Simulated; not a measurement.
## HgTe: the effect of functional

The system is HgTe.

```
CELL_PARAMETERS angstrom
0.00000 3.20106 3.20106
3.20106 0.00000 3.20106
3.20106 3.20106 0.00000
ATOMIC_POSITIONS crystal
Hg 0.00000 0.00000 0.00000
Te 0.50000 0.50000 0.50000
```

Measurements of this composition are mostly on another form, of space group No. 216.

The cell isn't the ideal one: volume scaled by 1.02.

Alike in all runs:

| Property | Result |
| --- | --- |
| Program | unnamed code |
| Task | single point |
| Potentials or basis | all-electron LAPW, scalar-relativistic |
| Cutoff | 184 eV (chosen from the basis error) |
| Basis error allowed | 0.001 eV/atom |
| k mesh | 7 × 7 × 7 |
| Occupations | fermi-dirac, width 0.05 eV |
| Spin | no spin polarisation |

```csv
functional,pressure (GPa)
LDA,-8.1
PBEsol,-6.8
r2SCAN,?
```

Question: What does the run with functional r2SCAN give?

Answer: Pressure -5.4 GPa.

Runs at the PBE level aren't shown here.

Wall times with 2 atoms in the input: LDA single point, 5.6 s; PBEsol single point, 6.4 s; r2SCAN single point, 9.6 s. They ran on one thread of AMD EPYC 7R43 (Zen 3). Each time covers all that its run computed. The hosts were shared with other jobs. The program was a development build.
